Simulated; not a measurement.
## Defect calculation, host AlN

Method: DFT PBE, scalar-relativistic, plane waves, PAW. Settings: 420 eV cutoff, 2×2×2 k-mesh, Gaussian smearing of 0.01 eV, collinear spin in charge 0 alone.

Host crystal, relaxed:

```
Al N
1.0
     3.13021    0.00000    0.00000
    -1.56510    2.71084    0.00000
     0.00000    0.00000    5.01804
Al N
2 2
Direct
  0.66667 0.33333 0.49923
  0.33333 0.66667 0.99923
  0.66667 0.33333 0.88077
  0.33333 0.66667 0.38077
```

Supercell of 16 atoms, rows in host cell vectors: 0 0 1; -2 -2 0; 2 0 0. Atoms relax at the host's cell, keeping the symmetry that the supercell leaves at the site. The cell is small, so energies carry finite-size errors of tenths of an eV. The host's Kohn–Sham gap is 4.03 eV. Atoms are taken from and returned to the elements' standard states. Charged cells are corrected for image charges with the computed static dielectric tensor (mean 8.8) and aligned with the host's potential at far atoms (alignment terms reach 0.65 eV; the program doubts the alignment in some charges, where it is up to 0.65 eV). No band-filling term is added, and the Fermi level counts from the host's valence band top.

The defect is an interstitial at (0.000, 0.000, 0.208) of the host cell.

| charge | E_f at the valence band top (eV) | over the neutral state (eV) | moment (μB) | largest move (Å) | atoms near the site |
| --- | --- | --- | --- | --- | --- |
| 0 | 1.50 | 0.00 | 0.25 | 0.38 | 3 Al at 1.89 Å, 6 N at 2.30 Å |
| -1 | 1.72 | 0.22 | 0.00 | 0.37 | 3 Al at 1.88 Å, 3 N at 2.30 Å, 3 N at 2.31 Å |

Among the charges computed the stable one is 0 at the valence band top, changing to -1 at 0.22 eV. In charge 0 the cell has partly filled bands: a level of the defect may be part filled, the carrier may sit in the host's bands, or levels may cross between the k points, so transitions that involve it are doubtful. Other sites of the defect weren't tried. Fractional moments come from partly filled bands of the small cell.

Q: Which element is it? Judge by the nearest distance in charge 0 and covalent radii.
A. Mo
B. Be
C. F
D. Tl
E. Zn

A: C. The nearest neighbour is Al at 1.89 Å, and the summed covalent radii with Al are 2.17 Å for Be, 1.78 Å for F, 2.75 Å for Mo, 2.66 Å for Tl, 2.43 Å for Zn, so F fits best. Bonds can miss such sums by a tenth of an ångström or more.

Cost: 3 runs of about 0.85 core-minutes in all, on Arm Neoverse V1 (shared hosts).